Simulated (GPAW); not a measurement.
Wanted: an ASE script for a GPAW 26.7.0 run.

* Task: single point
* Functional: LDA
* Potentials or basis: the program's PAW data sets (release 1.2.1) made for this functional
* Cutoff: 500 eV
* Basis: pw
* k mesh: 8 × 8 × 6
* Occupations: fermi-dirac, width 0.05 eV
* Spin: collinear spin, ferromagnetic start
* Starting moments: [0.0, 2.0] μB
* Maxiter: 120
* Convergence: default

The structure of NiPt lies in NiPt.xyz:

```xyz
2
Lattice="2.7099397941 0.0000000000 0.0000000000 0.0000000000 2.7099397941 0.0000000000 0.0000000000 0.0000000000 3.5783200000" Properties=species:S:1:pos:R:3 pbc="T T T"
Pt     0.0000000000      0.0000000000      0.0000000000
Ni     1.3549698970      1.3549698970      1.7891600000
```

The cell comes from a database or a generator and needn't be the stable form of this composition.

These files were run (other wordings do the same):

run.py

```python
from ase.dft.bandgap import bandgap
from ase.io import read, write
from ase.units import GPa
from gpaw import GPAW, PW

atoms = read('NiPt.xyz')
atoms.set_initial_magnetic_moments([0.0, 2.0])

calc = GPAW(mode=PW(500),
            xc='LDA',
            kpts={'size': (8, 8, 6), 'gamma': True},
            occupations={'name': 'fermi-dirac', 'width': 0.05},
            nbands=29,
            maxiter=120,
            txt='gpaw.txt')
atoms.calc = calc
energy = atoms.get_potential_energy()
forces = atoms.get_forces()
stress = atoms.get_stress()
calc.write('gs.gpw')
write('result.traj', atoms)
print(f'Energy: {energy:.6f} eV')
print('Forces (eV/A):')
print(forces.round(4))
print('Stress (GPa):', (stress / GPa).round(3))
print('Moments:', calc.get_magnetic_moments().round(3))
print('Fermi level:', round(calc.get_fermi_level(), 4), 'eV')
print(f'Gap: {bandgap(calc)[0]:.4f} eV, direct: {bandgap(calc, direct=True)[0]:.4f} eV')
```

Potentials or basis: the program's PAW data sets (release 1.2.1) made for this functional, pw.

Command:

```sh
$ OMP_NUM_THREADS=1 python run.py
```

It gave:

```yaml
Pressure: -11.7 GPa
Band_gap_on_the_k_mesh: none (metal or under the smearing width)
Net_moment: 1.03 μB per cell
Site_moments: Pt +0.34; Ni +0.72 μB
```

Caveat: the cutoff is short for stress and forces, so pressures can be off by a GPa or more; the stock nickel data set gives pressures a few GPa off other programs.

It took 41 s on 1 thread of Arm Neoverse V2, with other jobs on the host, peak memory 0.18 GiB.
